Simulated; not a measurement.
# CoO: equation of state with LDA

Crystal: CoO.

```
Co O
1.0
     1.50547    0.86918    2.43993
    -1.50547    0.86918    2.43993
     0.00000   -1.73837    2.43993
Co O
1 1
Direct
  0.00000 0.00000 0.00000
  0.50000 0.50000 0.50000
```

The cell is a database's computed one.

```json
{
  "Program": "unnamed code",
  "Task": "equation of state",
  "Functional": "LDA",
  "Potentials or basis": "all-electron LAPW, scalar-relativistic",
  "Basis error allowed": "0.001 eV/atom",
  "k mesh": "11 × 11 × 11",
  "Occupations": "fermi-dirac, width 0.05 eV",
  "Spin": "collinear spin, ferromagnetic start",
  "Starting moments": "[2.0, 0.0] μB"
}
```

```yaml
Equilibrium_volume: "8.14 Å³/atom (rough: see the caveat)"
Bulk_modulus_at_fixed_shape_and_positions: 80 GPa (rough)
```

Energy against volume, from the lowest point:
| volume (Å³/atom) | energy (meV/atom) |
| --- | --- |
| 9.003 | 0.00 |
| 9.195 | 14.09 |
| 9.387 | 30.63 |
| 9.578 | 50.46 |
| 9.770 | 73.40 |
| 9.961 | 99.12 |
| 10.153 | 127.44 |

All runs of the series together: 4.4 min on 2 threads of AMD EPYC 7R43 64-Core Processor (Zen 3), with other jobs on the host.

Caveat: the fit is doubtful: noisy points or a state that changes with volume; the minimum lies near or beyond the end of the volumes run; the cell was scaled at fixed shape and fractional positions, which overstates the stiffness of a crystal with free parameters, most of all of layers and chains.
